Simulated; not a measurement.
CuPd under changes of volume

One of the cells (13.961 Å³/atom); the others are scaled copies at fixed shape and fractional positions:

```
CELL_PARAMETERS angstrom
1.51733 -2.19697 0.00000
1.51733 2.19697 0.00000
0.00000 0.00000 4.18800
ATOMIC_POSITIONS crystal
Pd 0.50000 0.50000 0.50000
Cu 0.00000 0.00000 0.00000
```

The cell comes from a database or a generator and needn't be the stable form of this composition.

- Program: an electronic-structure code
- Functional: r2SCAN
- Potentials or basis: built-in PAW
- Cutoff: 500 eV (not typed: the program's choice for these potentials)
- k mesh: 11 × 11 × 7
- Occupations: fermi-dirac, width 0.05 eV
- Spin: no spin polarisation

| volume (Å³/atom) | energy over the lowest point (meV/atom) | pressure (GPa) |
| --- | --- | --- |
| 13.123 | 4.95 | 4.8 |
| 13.402 | 0.00 | 1.0 |
| 13.682 | 1.33 | -2.4 |
| 13.961 | 8.20 | -5.4 |
| 14.240 | 19.91 | -8.0 |
| 14.519 | ? | ? |
| 14.798 | 55.51 | -12.2 |

Question: What does the run at 14.519 Å³/atom give?

Answer: Energy over the lowest point 35.85 meV/atom; pressure -10.3 GPa.

Worked out: A Birch-Murnaghan fit of order 3 (a polynomial in V^(-2/3)) to the other rows has its minimum at 13.48 Å³/atom with B0 = V·E''(V) = 168 GPa and B' = 5.3 at fixed shape and positions, which overstates the stiffness. It gives 35.85 meV/atom at 14.519 Å³/atom, against the run's 35.85, and -dE/dV = -10.3 GPa, against -10.3.

Energies are extrapolated to zero smearing.

Caveats: the PAW data sets come from PBE, with cores solved anew for the run's functional, which leaves a small shift of forces and pressure.

Timing: 7 timed runs behind this (r2SCAN single point; inputs of 2 atoms) took 6.6 to 7.5 s of wall time each (median 6.7 s), on 2 threads of Arm Neoverse V1. Launch command: `dft run input.yaml --threads 2 --pin off --max-ram 5632MiB --backend cpu --events-out ev --progress --plain --runs-dir out`. The hosts were shared, so the times are rough. The program was a development build.
